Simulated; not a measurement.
Cell and atoms are relaxed with the symmetry kept. Start:

```xyz
6
Lattice="-2.3021 2.3021 3.4891 2.3021 -2.3021 3.4891 2.3021 2.3021 -3.4891" Properties=species:S:1:pos:R:3 pbc="T T T"
Be    0.0000    2.3021    1.7446
S     0.0000    0.0000    0.0000
O    -0.5895    1.0781    0.8373
O    -1.2239    2.8916    2.6518
O     0.5895    3.5260    0.8373
O     1.2239    1.7126    2.6518
```

The calculation used an electronic-structure code, DFT LDA, scalar-relativistic, plane waves, PAW.

Cutoff 420 eV; k points 8×8×8 on the computed 6-atom cell (Γ-centred); Gaussian smearing, width 0.02 eV; no spin polarisation.

Problem. What does it relax to?

Solution. The volume drops by 1.09 Å³/atom to 11.23 Å³/atom, and the energy falls by 16.0 meV/atom. Final structure:
```cif
data_structure
_symmetry_space_group_name_H-M 'P 1'
_symmetry_Int_Tables_number 1
_cell_length_a 4.6470
_cell_length_b 4.6470
_cell_length_c 4.6470
_cell_angle_alpha 123.035
_cell_angle_beta 123.035
_cell_angle_gamma 84.819
_cell_volume 67.40
loop_
_atom_site_label
_atom_site_type_symbol
_atom_site_fract_x
_atom_site_fract_y
_atom_site_fract_z
_atom_site_occupancy
Be1 Be 0.75000 0.25000 0.50000 1
S1 S 0.00000 0.00000 0.00000 1
O1 O 0.35565 0.97914 0.09368 1
O2 O 0.02086 0.11454 0.37651 1
O3 O 0.88546 0.26197 0.90632 1
O4 O 0.73803 0.64435 0.62349 1
```

Cost: 1 run of about 2.9 core-minutes, on Arm Neoverse V2 (shared hosts).